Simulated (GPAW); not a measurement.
A run of GPAW 26.7.0 is set up as follows.

The input run.py:

```python
from ase.calculators.mixing import SumCalculator
from ase.eos import EquationOfState
from ase.io import Trajectory
from ase.spacegroup import crystal
from ase.units import GPa
from dftd4.ase import DFTD4
from gpaw import GPAW, PW, setup_paths

setup_paths.insert(0, '.')

# As 4c
# Al 4a
atoms = crystal(['As', 'Al'],
                basis=[[0.25, 0.25, 0.25],
                       [0.0, 0.0, 0.0]],
                spacegroup=216, setting=1,  # F-43m
                cellpar=[5.6608, 5.6608, 5.6608, 90.0, 90.0, 90.0],
                primitive_cell=True)

traj = Trajectory('eos.traj', 'w')
volumes, energies = [], []
for x in [0.94, 0.96, 0.98, 1.0, 1.02, 1.04, 1.06]:
    a = atoms.copy()
    a.set_cell(atoms.cell * x**(1 / 3), scale_atoms=True)
    calc = GPAW(mode=PW(600),
                xc='GGA_X_B88+GGA_C_P86',
                kpts={'size': (8, 8, 8), 'gamma': True},
                occupations={'name': 'fermi-dirac', 'width': 0.05},
                nbands=11,
                convergence={'density': 1e-05, 'energy': 1e-05},
                maxiter=150,
                txt=f'eos-{x:.2f}.txt')
    a.calc = SumCalculator([calc, DFTD4(method='bp')])
    energies.append(a.get_potential_energy())
    volumes.append(a.get_volume())
    p = -a.get_stress()[:3].mean() / GPa
    calc.write(f'eos-{x:.2f}.gpw')
    traj.write(a)
    print(f'{x:.2f} {volumes[-1]:10.4f} A^3 {energies[-1]:14.6f} eV {p:9.3f} GPa', flush=True)

v0, e0, B = EquationOfState(volumes, energies, eos='birchmurnaghan').fit()
print(f'V0 = {v0:.4f} A^3, E0 = {e0:.6f} eV, B0 = {B / GPa:.2f} GPa')
```

Potentials or basis: PAW data sets generated in the run's folder for this functional, pw.

The run is started by

```bash
$ gpaw-setup -f GGA_X_B88+GGA_C_P86 Al As
$ OMP_NUM_THREADS=1 python run.py
```

Task: Estimate the equilibrium volume.

Result: 22.39 Å³/atom.

Task: Predict the pressure derivative of the bulk modulus.

Result: 4.3.

Task: What does it give for the bulk modulus?

Result: 77 GPa.

Energy against volume, from the lowest point:
```
volume (Å³/atom)  energy (meV/atom)
          21.314              13.25
          21.768               4.07
          22.221               0.00
          22.675               0.54
          23.128               5.21
          23.582              13.59
          24.035              25.31
```

Cost: the BP86+D4 equation of state behind this (2 atoms in its input) took 77 s (wall time) on one thread of Arm Neoverse V1. The host was shared with other jobs, which can slow a run.
